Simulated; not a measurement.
Strain and the gap of SnS₂ (P6_3mc)

A 6-atom cell of SnS₂ (P6_3mc) from a materials database, relaxed with r2SCAN+rVV10 in a PAW code. It is hexagonal, P6_3mc (No. 186); conventional cell a = 3.661 Å, c = 11.940 Å, 23.10 Å³ an atom. Sn has 6 S at 2.57 Å; S has 3 Sn at 2.57 Å.

The axes x, y and z are those of this cell:
```
Sn S
1.0
     3.66087    0.00000    0.00000
    -1.83043    3.17041    0.00000
     0.00000    0.00000   11.93995
Sn S
2 4
Direct
  0.33333 0.66667 0.62504
  0.66667 0.33333 0.12504
  0.66667 0.33333 0.74761
  0.33333 0.66667 0.24761
  0.00000 0.00000 0.00236
  0.00000 0.00000 0.50236
```

Unstrained: PBE gives an indirect gap of 1.284 eV, from Γ–K (0.33 of the way from Γ) to M; the least direct gap is 1.562 eV at M. The r2SCAN gap is indirect, 1.590 eV (Γ–K (0.33 of the way from Γ) to M), below the direct gap of 1.881 eV at M. HSE06 gives an indirect gap of 2.148 eV, from Γ–K (0.33 of the way from Γ) to M; the least direct gap is 2.389 eV at M. Meshes: PBE 12×12×2, r2SCAN 12×12×2, HSE06 6×6×2. Strains are changes of length per length. After each strain the atoms were relaxed again with r2SCAN+rVV10 within the symmetry that the strain leaves, so tilts or polar shifts that break it weren't tested; points keep the names that they have in the unstrained zone. (Simulation; spin polarisation is off.)

Changes of the least gap in eV (an overlap counts as a negative gap):

| strain | volume change (%) | space group | PBE | r2SCAN | HSE06 |
| --- | --- | --- | --- | --- | --- |
| uniaxial +5.69 % along z | +5.7 | P6_3mc | +0.165 | +0.172 | +0.111 |
| biaxial -3.87 % in x and y, z held | -7.6 | P6_3mc | -0.099 | -0.083 | -0.157 |
| uniaxial +5.78 % along y | +5.8 | Cmc2_1 | -0.304 | -0.331 | -0.303 |

Uniaxial +5.69 % along z, other directions held. HSE06: the gap goes from 2.148 to 2.259 eV (+0.111 eV); the edges go from Γ–K (0.33) → M to Γ–M (0.31) → M. Stress change with PBE, compression positive: xx -0.55, yy -0.55, zz -1.11 GPa.

Biaxial -3.87 % in x and y, z held. HSE06: the gap goes from 2.148 to 1.991 eV (-0.157 eV); the edges go from Γ–K (0.33) → M to Γ–M (0.25) → M. Stress change with PBE, compression positive: xx +7.71, yy +7.71, zz +1.58 GPa.

Uniaxial +5.78 % along y, other directions held. HSE06: the gap goes from 2.148 to 1.845 eV (-0.303 eV); the edges go from Γ–K (0.33) → M to Γ → M. Stress change with PBE, compression positive: xx -1.69, yy -6.20, zz -0.90 GPa.

No spin-orbit coupling is included; it can move band edges with weight on the heavy atoms by tenths of an eV.

Where an edge lies off the special points, it is a point of the mesh or the k point where a search put PBE's edge or least direct gap, reused for the other functionals, whose own edges may lie a little apart.

The meshes of the hybrids are coarse, so their gaps aren't converged to the digits shown.

Wall-clock times with 6 atoms in the input: PBE single point (4 runs), 5.8 to 14 s each; r2SCAN single point (4 runs), 12 to 26 s each; HSE06 single point (4 runs), 1.8 to 2.4 min each. They ran on 4 threads of Arm Neoverse V1. Launch command: `dft run input.yaml --threads 4 --pin off --max-ram 4608MiB --backend cpu --events-out ev --progress --plain --runs-dir out`. Each time covers all that its run computed. The hosts were shared, and the program was a development build.
